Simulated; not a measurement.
## SCF convergence of MnPt₃ against the mixing step

Level of theory: DFT PBE, scalar-relativistic, plane waves, PAW.

```
CELL_PARAMETERS angstrom
3.89700 0.00000 0.00000
0.00000 3.89700 0.00000
0.00000 0.00000 3.89700
ATOMIC_POSITIONS crystal
Mn 0.00000 0.00000 0.00000
Pt 0.00000 0.50000 0.50000
Pt 0.50000 0.00000 0.50000
Pt 0.50000 0.50000 0.00000
```

```
plane-wave cutoff                               : 420 eV
Γ-centred k-mesh                                : 12×12×12
occupation rule                                 : Gaussian smearing, 0.1 eV
list of starting moments (μB, in atom order)    : 4.13 0.17 0.17 0.17
check for lower electronic states after the SCF : off
```

Each run starts from superposed atomic densities and uses the program's default quasi-Newton mixer with a history of 8 with its automatic preconditioner, at most 120 iterations and the default threshold on the density residual; only the mixing step differs.

```csv
mixing step,iterations,converged,"density residual (eV) at iterations 1, 3, 5"
0.02,18,yes,42 3.7 30
0.1,24,yes,42 3.1 0.17
0.4,13,yes,42 1.1 0.071
0.8,14,yes,42 3.1 1.5
1,17,yes,42 0.67 14
```

Cost: 5 runs of about 4.4 core-minutes in all, on Arm Neoverse V1 (shared hosts).